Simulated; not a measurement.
# TaPdTe5 (Cmcm): from the first guess to the electronic structure, part 2 of 2

Task: find the zero-pressure cell of TaPdTe5 (Cmcm) and describe its electrons.

DFT PBE, scalar-relativistic, plane waves, PAW. The steps go on from the part before. The runs add the D3(BJ) dispersion term to the functional named.

## (4) Bands and density of states at the final cell

Input file input.yaml:

```yaml
crystal:
  lattice:
    - [1.8359924974, -6.5073510737, 0.0]
    - [1.8359924974, 6.5073510737, 0.0]
    - [0.0, 0.0, 15.6444546323]
  atoms:
    - { symbol: Ta, position: [0.515196861, 0.484803139, 0.25] }
    - { symbol: Ta, position: [0.484803139, 0.515196861, 0.75] }
    - { symbol: Te, position: [0.1793942526, 0.8206057474, 0.25] }
    - { symbol: Te, position: [0.8206057474, 0.1793942526, 0.75] }
    - { symbol: Te, position: [0.3840437328, 0.6159562672, 0.5827212211] }
    - { symbol: Te, position: [0.6159562672, 0.3840437328, 0.4172787789] }
    - { symbol: Te, position: [0.8992633582, 0.1007366418, 0.3507088667] }
    - { symbol: Te, position: [0.1007366418, 0.8992633582, 0.6492911333] }
    - { symbol: Te, position: [0.1007366418, 0.8992633582, 0.8507088667] }
    - { symbol: Te, position: [0.8992633582, 0.1007366418, 0.1492911333] }
    - { symbol: Te, position: [0.3840437328, 0.6159562672, 0.9172787789] }
    - { symbol: Te, position: [0.6159562672, 0.3840437328, 0.0827212211] }
    - { symbol: Pd, position: [0.0, 0.0, 0.5] }
    - { symbol: Pd, position: [0.0, 0.0, 0.0] }
basis:
  ecutwfc: 420
  ecutrho_ratio: 4
kpoints:
  mp_grid: { grid: [10, 10, 4] }
  band_path:
    path:
      - [[0.0, 0.0, 0.0], [-0.5, 0.5, 0.0], [-0.26990093, 0.73009907, 0.0]]
      - [[0.26990093, 0.26990093, 0.0], [0.0, 0.0, 0.0], [0.0, 0.0, 0.5], [0.26990093, 0.26990093, 0.5]]
      - [[-0.26990093, 0.73009907, 0.5], [-0.5, 0.5, 0.5], [-0.5, 0.5, 0.0]]
      - [[0.0, 0.0, 0.0], [0.0, 0.5, 0.0], [0.0, 0.5, 0.5], [0.0, 0.0, 0.5], [-0.5, 0.5, 0.5]]
    npoints: 10
hamiltonian:
  xc: pbe
  dispersion: d3bj
scf:
  occupations: { method: gaussian, width: 0.05 }
  n_extra_bands: 48
output:
  forces: true
  stress: true
  eigenvalues: true
  populations: true
  dos: { projected: true, de: 0.02, nscf_kmesh: { grid: [15, 15, 6] } }
  bader: false
```

Launch:

```console
$ dft run input.yaml --threads 4 --pin off --max-ram 10240MiB --backend cpu --events-out ev --progress --plain --runs-dir out
```

Log:

```text
Warning: RAYON_NUM_THREADS=4 ignored (pool sized by the plan → 4); use --threads N
scf.n_extra_bands = 48 over 111 filled bands (N_el = 222.0): the run solves 159 bands
Engine: dft, x86_64-unknown-linux-gnu
Pseudopotentials: kind: paw
Pseudopotential: Ta, paw, valence charge 13, recommended cutoff 420 eV (normal), Ta.paw
Pseudopotential: Te, paw, valence charge 16, recommended cutoff 420 eV (normal), Te.paw
Pseudopotential: Pd, paw, valence charge 18, recommended cutoff 420 eV (normal), Pd.paw
Functional definition: PBE
  parameter kappa = 0.804
  parameter beta = 0.06672455060314922
  exchange = pbe_x(kappa = kappa, mu = beta*pi^2/3)
  correlation = pbe_c(beta = beta)
Crystal: 14 atoms, lattice volume = 373.823 Å³
Basis set: ecut = 420 eV, 7283 PW (Γ), exchange–correlation on 96×96×216 points (8 copies of the dense FFT grid, shifted against one another)
Bands: 159, of which v1, the nominal top of the filled ones, is band 111 counted from 1 (110 counted from 0)
Symmetry: 8 space group operations
Space group: Cmcm (ITA 63), of the structure as read, at distance tolerance 7.2e-5 Å
k-points: 93 of 400
Non-local potential: Ta, projectors of the file, l = 0: 3, l = 1: 2, l = 2: 2, l = 3: 1
Non-local potential: Te, projectors of the file, l = 0: 2, l = 1: 2, l = 2: 2, l = 3: 2
Non-local potential: Pd, projectors of the file, l = 0: 2, l = 1: 2, l = 2: 2, l = 3: 1
PAW form: soft (Blöchl's): semilocal exchange-correlation on the pseudo side does not see the compensation charge
PAW one-centre angular grid: Ta, 590 points (default); XC on 64 Gauss nodes
PAW one-centre angular grid: Te, 590 points (default); XC on 64 Gauss nodes
PAW one-centre angular grid: Pd, 590 points (default); XC on 64 Gauss nodes
Initial density: superposition of atomic densities (neutral atoms: chi_scale 0, normalization atom), corrected by the library's trained network
Initial wavefunctions: pseudopotential atomic-orbital guess
Functional: x = pbe(κ = 0.804, μ = 0.2195149727645171), c = pbe(β = 0.06672455060314922)
SCF iter   1: F=—  HF=-103621.198429 eV  |F-HF|=—  |Δ(HF+E_count)|=         —  Δρ=3.42e-3  dr2=6.30e-2  ethr=1.77e-3  ⟨swp⟩=6.0  Hψ=59185  notcnv=0  defer=2180
preconditioner: auto → LDOS  [metal: Δε(μ)=0.013 eV  Ē_g=10.978 eV  σ=0.050 eV  W_gap=0.15  n_scr=104 (ndim 8)  ℏωp=18.2 eV  f_vac=0.060  D(μ)=4.92/eV (n_scr^D=16)  β→1.0]
SCF iter   2: F=—  HF=-103621.222735 eV  |F-HF|=—  |Δ(HF+E_count)|=   2.43e-2  Δρ=2.74e-3  dr2=1.20e-1  ethr=2.84e-5  ⟨swp⟩=2.0  Hψ=24373  notcnv=0  defer=3783
SCF iter   3: F=—  HF=-103621.206369 eV  |F-HF|=—  |Δ(HF+E_count)|=   1.64e-2  Δρ=7.79e-4  dr2=8.82e-3  ethr=2.84e-5  ⟨swp⟩=2.0  Hψ=18679  notcnv=0  defer=3783
SCF iter   4: F=—  HF=-103621.205279 eV  |F-HF|=—  |Δ(HF+E_count)|=   1.09e-3  Δρ=1.94e-4  dr2=2.06e-4  ethr=3.97e-6  ⟨swp⟩=2.0  Hψ=14238  notcnv=0  defer=3783
SCF iter   5: F=—  HF=-103621.205231 eV  |F-HF|=—  |Δ(HF+E_count)|=   4.85e-5  Δρ=4.36e-5  dr2=1.03e-5  ethr=9.29e-8  ⟨swp⟩=2.0  Hψ=18159  notcnv=0  defer=3783
SCF iter   6: F=—  HF=-103621.205267 eV  |F-HF|=—  |Δ(HF+E_count)|=   3.65e-5  Δρ=1.19e-5  dr2=6.97e-7  ethr=4.64e-9  ⟨swp⟩=2.0  Hψ=23189  notcnv=0  defer=3780
SCF iter   7: F=-103621.205267 eV  HF=-103621.205267 eV  |F-HF|=1.31e-8  |Δ(HF+E_count)|=   2.07e-7  Δρ=4.44e-6  dr2=7.26e-8  ethr=4.50e-11  ⟨swp⟩=14.6  Hψ=91024  notcnv=0
SCF 1 converged in 7 iterations: F = -103621.205267 eV  dr2 = 7.26e-8
NSCF: frozen V_eff on 114 k-points
NSCF: frozen V_eff on 256 k-points
SCF converged after 7 iterations
Free energy (F): -103621.205267 eV
Harris-Foulkes:  -103621.205267 eV  (|F-HF|=1.31e-8)
Internal energy: -103621.199074 eV  (E = F + TS)
E sigma→0 (E₀):  -103621.202170 eV
Entropy (-TS):   -0.006194 eV (-0.442 meV/atom)
Fermi energy:    11.643646 eV
--- Per-component energies (eV) ---
  E_band       = -3187.793484
  E_kinetic    = 3574.247829
  E_local      = -20388.363343  (includes V_loc(G=0)·N_el)
  E_nonlocal   = -2640.064679
  E_hartree    = 11416.770439
  E_xc         = -2022.398501
  E_vxc        = -1880.043874  (∫ρ·V_xc dr)
  E_paw        = -70918.734297  (= ΣΔE_a)
  E_vpaw       = -4687.120569  (= ΣTr[D̂ρ^β])
  E_aug_tail   = -0.001148  (compensation charges beyond the density's cutoff)
  E_ewald      = -22635.615404
  E_disp       = -7.039969  (pairwise vdW)
  E_smearing   = -0.006194  (= −TS)
  E_closure    = 0.000000  (closes the sum)
  Σ components = -103621.205267   (vs F -103621.205267, Δ=0.00e0)
--- Forces (eV/Å), atoms counted from 1 ---
  atom   1  Ta     0.00000000    -0.00015088    -0.00000000
  atom   2  Ta     0.00000000     0.00015088     0.00000000
  atom   3  Te     0.00000000    -0.00196923    -0.00000000
  atom   4  Te     0.00000000     0.00196923     0.00000000
  atom   5  Te     0.00000000    -0.00101400     0.00108768
  atom   6  Te    -0.00000000     0.00101400    -0.00108768
  atom   7  Te     0.00000000    -0.00066494     0.00180338
  atom   8  Te    -0.00000000     0.00066494    -0.00180338
  atom   9  Te    -0.00000000     0.00066494     0.00180338
  atom  10  Te     0.00000000    -0.00066494    -0.00180338
  atom  11  Te     0.00000000    -0.00101400    -0.00108768
  atom  12  Te    -0.00000000     0.00101400     0.00108768
  atom  13  Pd     0.00000000     0.00000000     0.00000000
  atom  14  Pd    -0.00000000     0.00000000     0.00000000
  max |Σ_I F_I| component: 2.60e-18 eV/Å
--- Stress (GPa, compression-positive) ---
        0.004849      -0.000000       0.000000
       -0.000000      -0.003201       0.000000
        0.000000       0.000000      -0.007634
  P = ⅓ Tr σ = -0.0020 GPa (-0.020 kbar)
--- Band table (eV; the first three rows and the last of 93) ---
  k-point 0: bands = ["-73.3310", "-73.3310", "-56.6057", "-56.6057", "-39.1380", "-39.1380", "-39.0378", "-39.0378", "-39.0373", "-39.0373", "-25.4571", "-25.4569", "-25.4562", "-25.4553", "-25.4552", "-25.4550", "-25.4540", "-25.4528", "-25.3882", "-25.3876", "-25.3865", "-25.3861", "-25.3752", "-25.3752", "-25.3749", "-25.3749", "-25.3612", "-25.3605", "-25.3602", "-25.3594", "-25.2834", "-25.2813", "-25.2672", "-25.2654", "-25.2653", "-25.2652", "-25.2527", "-25.2526", "-25.2511", "-25.2511", "-25.2471", "-25.2470", "-25.2375", "-25.2374", "-25.2252", "-25.2250", "-25.2122", "-25.2122", "-25.2014", "-25.2014", "-25.1885", "-25.1885", "-25.1797", "-25.1797", "-25.1792", "-25.1792", "-25.1773", "-25.1773", "-25.1738", "-25.1738", "-23.1419", "-23.1419", "-23.1080", "-23.1080", "-23.0474", "-23.0474", "-1.7670", "-1.5207", "-0.8110", "-0.1496", "0.1526", "0.1853", "0.6666", "0.9028", "0.9637", "1.1492", "5.6116", "5.9865", "6.0056", "6.2411", "6.7934", "6.8594", "7.0032", "7.2456", "7.4333", "7.4409", "7.7458", "7.9193", "8.0321", "8.1375", "8.4582", "8.4868", "8.6248", "9.3979", "9.4379", "9.4430", "9.5113", "9.5201", "9.7446", "10.0348", "10.1511", "10.3930", "10.4257", "10.5331", "10.6858", "11.3021", "11.3039", "11.4569", "12.0653", "12.0660", "12.0812", "12.6195", "12.8001", "12.8679", "13.0224", "13.0630", "13.3080", "13.6594", "13.7673", "13.8310", "14.3066", "14.3276", "14.6167", "14.7517", "14.7717", "14.9645", "16.1374", "16.2721", "16.3740", "16.6869", "16.8966", "17.6504", "17.6631", "17.9961", "18.3115", "18.8161", "18.9798", "19.0076", "19.1296", "19.2716", "19.3433", "19.5329", "19.5677", "19.5902", "19.9825", "20.1894", "20.3071", "20.3268", "20.3645", "20.6050", "20.9578", "21.0244", "21.0987", "21.2645", "21.5537", "21.6306", "21.6914", "22.0125", "22.4250"]
  k-point 1: bands = ["-73.3310", "-73.3310", "-56.6057", "-56.6057", "-39.1380", "-39.1380", "-39.0378", "-39.0378", "-39.0373", "-39.0373", "-25.4571", "-25.4569", "-25.4561", "-25.4553", "-25.4553", "-25.4552", "-25.4537", "-25.4529", "-25.3882", "-25.3877", "-25.3864", "-25.3861", "-25.3752", "-25.3752", "-25.3749", "-25.3749", "-25.3611", "-25.3607", "-25.3600", "-25.3595", "-25.2831", "-25.2816", "-25.2669", "-25.2655", "-25.2653", "-25.2653", "-25.2527", "-25.2526", "-25.2511", "-25.2511", "-25.2470", "-25.2470", "-25.2375", "-25.2374", "-25.2252", "-25.2250", "-25.2122", "-25.2122", "-25.2014", "-25.2014", "-25.1885", "-25.1885", "-25.1797", "-25.1797", "-25.1792", "-25.1792", "-25.1773", "-25.1773", "-25.1738", "-25.1738", "-23.1419", "-23.1419", "-23.1080", "-23.1080", "-23.0474", "-23.0474", "-1.7407", "-1.5724", "-0.7162", "-0.2672", "0.1573", "0.1805", "0.7673", "0.9120", "0.9550", "1.0960", "5.6489", "5.8955", "6.0790", "6.2662", "6.7250", "6.7333", "6.9404", "7.4344", "7.4398", "7.5627", "7.6327", "7.9204", "8.0945", "8.2194", "8.4617", "8.4819", "8.6887", "9.2855", "9.4148", "9.4158", "9.4480", "9.4948", "9.6201", "9.8956", "10.0758", "10.3699", "10.6231", "10.6335", "10.8743", "11.3201", "11.3315", "11.3486", "12.1501", "12.1840", "12.1891", "12.6387", "12.6676", "12.7636", "12.9155", "13.0691", "13.2166", "13.6656", "13.6892", "13.8428", "14.3845", "14.4096", "14.6002", "14.7163", "14.7868", "14.9243", "16.1381", "16.2592", "16.4087", "16.6357", "17.1079", "17.6612", "17.8705", "18.0516", "18.3136", "18.3860", "18.9802", "19.0124", "19.1574", "19.2440", "19.2475", "19.4575", "19.6608", "19.6694", "19.7671", "20.1034", "20.1340", "20.2650", "20.4485", "20.5303", "21.1698", "21.2029", "21.2966", "21.4930", "21.5504", "21.5749", "21.7798", "22.2526", "22.2776"]
  k-point 2: bands = ["-73.3310", "-73.3310", "-56.6057", "-56.6057", "-39.1380", "-39.1380", "-39.0378", "-39.0378", "-39.0373", "-39.0373", "-25.4570", "-25.4570", "-25.4557", "-25.4557", "-25.4553", "-25.4553", "-25.4533", "-25.4533", "-25.3880", "-25.3880", "-25.3863", "-25.3863", "-25.3752", "-25.3752", "-25.3749", "-25.3749", "-25.3610", "-25.3610", "-25.3597", "-25.3597", "-25.2824", "-25.2824", "-25.2662", "-25.2662", "-25.2653", "-25.2653", "-25.2527", "-25.2527", "-25.2511", "-25.2511", "-25.2470", "-25.2470", "-25.2374", "-25.2374", "-25.2251", "-25.2251", "-25.2122", "-25.2122", "-25.2014", "-25.2014", "-25.1885", "-25.1885", "-25.1797", "-25.1797", "-25.1792", "-25.1792", "-25.1773", "-25.1773", "-25.1738", "-25.1738", "-23.1419", "-23.1419", "-23.1080", "-23.1080", "-23.0474", "-23.0474", "-1.6676", "-1.6676", "-0.5006", "-0.5006", "0.1687", "0.1687", "0.9334", "0.9334", "0.9519", "0.9519", "5.7538", "5.7538", "6.2288", "6.2288", "6.5881", "6.5881", "7.2494", "7.2494", "7.4371", "7.4371", "7.9239", "7.9239", "8.1911", "8.1911", "8.4711", "8.4711", "8.9203", "8.9203", "9.3475", "9.3475", "9.4550", "9.4550", "9.7075", "9.7075", "10.1930", "10.1930", "10.7498", "10.7498", "11.1247", "11.1247", "11.3498", "11.3498", "12.4132", "12.4132", "12.4356", "12.4356", "12.5265", "12.5265", "12.8184", "12.8184", "13.4562", "13.4562", "13.7764", "13.7764", "14.5348", "14.5348", "14.5645", "14.5645", "14.8416", "14.8416", "16.2015", "16.2015", "16.5128", "16.5128", "17.5764", "17.5764", "18.0028", "18.0028", "18.2098", "18.2098", "18.9184", "18.9184", "19.1495", "19.1495", "19.4098", "19.4098", "19.6222", "19.6222", "19.8572", "19.8572", "20.0655", "20.0655", "20.5712", "20.5712", "21.3808", "21.3808", "21.3962", "21.3962", "21.7119", "21.7119", "22.0114", "22.0114", "22.1203"]
  k-point 92: bands = ["-73.3310", "-73.3310", "-56.6057", "-56.6057", "-39.1380", "-39.1380", "-39.0378", "-39.0378", "-39.0373", "-39.0373", "-25.4570", "-25.4570", "-25.4557", "-25.4557", "-25.4553", "-25.4553", "-25.4533", "-25.4533", "-25.3880", "-25.3880", "-25.3863", "-25.3863", "-25.3751", "-25.3751", "-25.3750", "-25.3750", "-25.3608", "-25.3608", "-25.3598", "-25.3598", "-25.2820", "-25.2820", "-25.2661", "-25.2661", "-25.2654", "-25.2654", "-25.2529", "-25.2529", "-25.2511", "-25.2511", "-25.2465", "-25.2465", "-25.2374", "-25.2374", "-25.2255", "-25.2255", "-25.2118", "-25.2118", "-25.2043", "-25.2043", "-25.1860", "-25.1860", "-25.1808", "-25.1808", "-25.1797", "-25.1797", "-25.1756", "-25.1756", "-25.1738", "-25.1738", "-23.1419", "-23.1419", "-23.1080", "-23.1080", "-23.0474", "-23.0474", "-1.2944", "-1.2944", "-0.5788", "-0.5788", "-0.2886", "-0.2886", "0.6292", "0.6292", "1.0882", "1.0882", "5.9218", "5.9218", "6.4486", "6.4486", "7.2146", "7.2146", "7.4378", "7.4378", "7.6963", "7.6963", "8.2623", "8.2623", "8.4156", "8.4156", "8.4822", "8.4822", "8.7054", "8.7054", "9.0686", "9.0686", "9.7143", "9.7143", "9.7263", "9.7263", "10.0058", "10.0058", "10.0443", "10.0443", "10.5987", "10.5987", "10.7813", "10.7813", "12.0220", "12.0220", "12.3073", "12.3073", "12.3273", "12.3273", "13.1644", "13.1644", "13.5693", "13.5693", "13.7012", "13.7012", "14.5098", "14.5098", "14.5914", "14.5914", "15.3530", "15.3530", "15.3874", "15.3874", "17.3134", "17.3134", "17.6800", "17.6800", "17.7888", "17.7888", "18.1039", "18.1039", "18.2770", "18.2770", "18.9029", "18.9029", "19.2469", "19.2469", "19.7339", "19.7339", "19.9167", "19.9167", "20.2448", "20.2448", "21.0273", "21.0273", "21.1355", "21.1355", "21.5376", "21.5376", "22.1518", "22.1518", "22.3038", "22.3038", "22.3544"]
--- Löwdin populations: 14 sites ---
  site symbol       q [e]
     0     Ta     12.7940
     1     Ta     12.7940
     2     Te     15.9942
     3     Te     15.9942
     4     Te     16.1321
     5     Te     16.1321
     6     Te     16.0707
     7     Te     16.0707
     8     Te     16.0707
     9     Te     16.0707
    10     Te     16.1321
    11     Te     16.1321
    12     Pd     17.2235
    13     Pd     17.2235
  spilling = 0.005248 (of n_electrons = 222.000000)
```

Run time: 6.8 min. Hardware: 4 threads of Intel Xeon at 2.70GHz, shared host; peak memory 7.9 GiB.

In short: volume 26.702 Å³/atom, pressure 0.00 GPa, a metal on this mesh.

Band energies at the corners of the path (eV from the Fermi level), the three nearest on each side:

```
point             filled           empty
    Γ  -0.34 -0.34 -0.19  0.42 0.42 0.44
    Y  -0.37 -0.37 -0.04  0.54 0.70 0.85
   C0  -0.78 -0.49 -0.08  0.78 1.55 1.99
   Σ0  -0.78 -0.49 -0.08  0.78 1.55 1.99
    Z  -0.52 -0.29 -0.29  0.77 0.77 0.79
   A0  -1.34 -0.99 -0.99  0.91 0.91 1.34
   E0  -1.34 -0.99 -0.99  0.91 0.91 1.34
    T  -1.04 -0.86 -0.86  0.38 0.38 0.66
    S  -1.23 -0.88 -0.48  0.02 0.70 1.58
    R  -1.31 -1.07 -1.07  1.05 1.05 1.32
```

Bands that cross the Fermi level on the path (counted from 0), with the number of crossings: 108: 7, 109: 7, 110: 6, 111: 6, 112: 2.

States per cell in windows of 1 eV (zero at the Fermi level), total and by projection:

| from | to | total | Te 5p | Pd 4d | Ta 5d |
| --- | --- | --- | --- | --- | --- |
| -7 | -6 | 0.00 | 0.00 | 0.00 | 0.00 |
| -6 | -5 | 9.44 | 6.53 | 1.54 | 0.60 |
| -5 | -4 | 12.81 | 6.81 | 4.60 | 0.63 |
| -4 | -3 | 12.86 | 5.54 | 5.76 | 0.92 |
| -3 | -2 | 14.39 | 7.45 | 4.28 | 1.86 |
| -2 | -1 | 13.22 | 8.77 | 1.38 | 2.39 |
| -1 | 0 | 7.06 | 5.14 | 0.44 | 1.09 |
| 0 | 1 | 5.17 | 3.60 | 0.52 | 0.66 |
| 1 | 2 | 8.60 | 4.89 | 0.63 | 2.41 |
| 2 | 3 | 9.90 | 3.98 | 0.19 | 4.42 |
| 3 | 4 | 7.59 | 3.00 | 0.07 | 2.92 |
| 4 | 5 | 3.77 | 0.77 | 0.02 | 0.25 |
| 5 | 6 | 6.65 | 0.38 | 0.02 | 0.19 |

The projection uses the shells of the potentials' files: it has no valence p orbitals on Ta, Pd, so such weight is missing from the shares.

## (5) Summary of results

What follows sums up all 2 parts. Changes of volume or cell count from the first structure of part 1.

```
                 quantity                                                                        value
              space group                                                                Cmcm (No. 63)
        conventional cell  a = 3.672 Å, b = 13.015 Å, c = 15.644 Å, α = 90.00°, β = 90.00°, γ = 90.00°
                   volume                                                               26.702 Å³/atom
                 pressure                                                                     0.00 GPa
                      gap                                                                 none (metal)
states at the Fermi level                                                          4.0 per eV per cell
```

**Reading.** From the first run shown, the volume went from 27.32 to 26.70 Å³/atom (-2.3 %) in one relaxation, where the pressure is zero within 0.01 GPa. There is no gap at this level of theory; the largest share of the states at the Fermi level is Te 5p (73 % of the projected weight). A measured lattice constant a of TaPdTe5 is 3.6934 Å (296.02 K; “Topological Dirac states in a layered telluride TaPdTe5 with quasi-one-dimensional PdTe2 chains”, 2020, arxiv:2006.09070); the calculated 3.672 Å misses it by -0.6 %. The calculation is for 0 K without zero-point motion. A measured lattice constant c of TaPdTe5 is 15.602 Å (296.02 K; “Topological Dirac states in a layered telluride TaPdTe5 with quasi-one-dimensional PdTe2 chains”, 2020, arxiv:2006.09070); the calculated 15.644 Å misses it by +0.3 %. Spin–orbit coupling is left out, though the cell holds Ta; in elements this heavy it can shift levels and gaps by tenths of an eV.
